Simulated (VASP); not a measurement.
# CaSe: energy along a vibration (SMASS = -2)

CaSe, R3m (no. 160), 2 atoms in the cell. R2SCAN, energy along a line of displacements; PAW potentials Se, Ca_pv (PBE set).

Mode: optical mode at Gamma along [111]; Step along the mode (Å): 0.01.

## Input

INCAR:
```
SYSTEM = CaSe
METAGGA = R2SCAN ; LMIXTAU = .True.
PREC = Accurate ; ENCUT = 320
EDIFF = 1E-8 ; ALGO = Normal
LREAL = .False. ; LASPH = .True.
ISMEAR = 0 ; SIGMA = 0.03
ISYM = 0 ; LWAVE = .False.
LCHARG = .False. ; IBRION = 0
SMASS = -2 ; POTIM = 1
NSW = 9 ; NELMIN = 4
KPAR = 2
```

KPOINTS:
```
Automatic mesh
0
Gamma
  6 6 6
  0 0 0
```

POSCAR:
```
CaSe
1.0
    0.0000000000      3.3000000000      3.3000000000
    3.3000000000      0.0000000000      3.3000000000
    3.3000000000      3.3000000000      0.0000000000
Se Ca
1 1
Direct
    0.7488220260      0.7488220260      0.7488220260
    0.0023211185      0.0023211185      0.0023211185

    0.0019436572   0.0019436572   0.0019436572
   -0.0038298455  -0.0038298455  -0.0038298455
```

Commands:
```
cat potpaw_PBE.64/Se/POTCAR potpaw_PBE.64/Ca_pv/POTCAR > POTCAR
mpirun -np 2 vasp_std > vasp.out
```

## Result

- Harmonic frequency (THz, negative if unstable): 5.85
- Force constant (eV/Å²): 3.72
- Cubic term (eV/Å³): 3.0
- Quartic term (eV/Å⁴): 28

Energy along the mode:

| Displacement (Å) | Energy (meV) |
|---|---|
| -0.040 | 2.850 |
| -0.030 | 1.611 |
| -0.020 | 0.721 |
| -0.010 | 0.182 |
| 0.000 | 0.000 |
| 0.010 | 0.190 |
| 0.020 | 0.774 |
| 0.030 | 1.781 |
| 0.040 | 3.241 |

OSZICAR:
```
N       E                     dE             d eps       ncg     rms          rms(c)
DAV:   1     0.625509385305E+02    0.62551E+02   -0.45327E+03  2605   0.116E+03
DAV:   2    -0.139905892404E+02   -0.76542E+02   -0.73055E+02  2606   0.267E+02
DAV:   3    -0.267785063784E+02   -0.12788E+02   -0.12587E+02  3400   0.958E+01
DAV:   4    -0.272514040491E+02   -0.47290E+00   -0.47211E+00  3900   0.175E+01
DAV:   5    -0.272640786968E+02   -0.12675E-01   -0.12658E-01  4194   0.224E+00    0.386E+00
DAV:   6    -0.253770761993E+02    0.18870E+01   -0.16304E+00  3950   0.127E+01    0.254E+00
DAV:   7    -0.250580520135E+02    0.31902E+00   -0.36506E-01  3103   0.600E+00    0.888E-01
DAV:   8    -0.257056409139E+02   -0.64759E+00   -0.42766E-01  2914   0.509E+00    0.552E-01
DAV:   9    -0.253425990650E+02    0.36304E+00   -0.49561E-02  2995   0.254E+00    0.381E-01
DAV:  10    -0.253816533192E+02   -0.39054E-01   -0.14026E-02  4431   0.123E+00    0.155E-01
DAV:  11    -0.253309300125E+02    0.50723E-01   -0.59362E-02  2662   0.284E+00    0.193E-01
DAV:  12    -0.252915770088E+02    0.39353E-01   -0.25663E-02  2638   0.167E+00    0.108E-01
[... left out ...]
      7 T=  1066. E= -.25201596E+02 F= -.25339360E+02 E0= -.25339360E+02  EK= 0.13776E+00 SP= 0.00E+00 SK= 0.00E+00
      8 T=  1066. E= -.25200589E+02 F= -.25338353E+02 E0= -.25338353E+02  EK= 0.13776E+00 SP= 0.00E+00 SK= 0.00E+00
[... last step whole ...]
       N       E                     dE             d eps       ncg     rms          rms(c)
DAV:   1    -0.253368926093E+02    0.14604E-02   -0.20914E-03  4661   0.163E+00    0.427E-04
DAV:   2    -0.253368925159E+02    0.93418E-07   -0.60248E-06  2689   0.157E-02    0.235E-04
DAV:   3    -0.253368930000E+02   -0.48404E-06   -0.48325E-07  2789   0.684E-03    0.980E-05
DAV:   4    -0.253368930080E+02   -0.80277E-08   -0.95398E-09  2594   0.978E-04
      9 T=  1066. E= -.25199129E+02 F= -.25336893E+02 E0= -.25336893E+02  EK= 0.13776E+00 SP= 0.00E+00 SK= 0.00E+00
```

Limits: NELMIN = 4 forces that many electronic steps, so a loose EDIFF looks better here than it is.

VASP 6.6.1 took 740 s on 2 cores (AMD EPYC 7R43 (Zen 3)), a shared host.
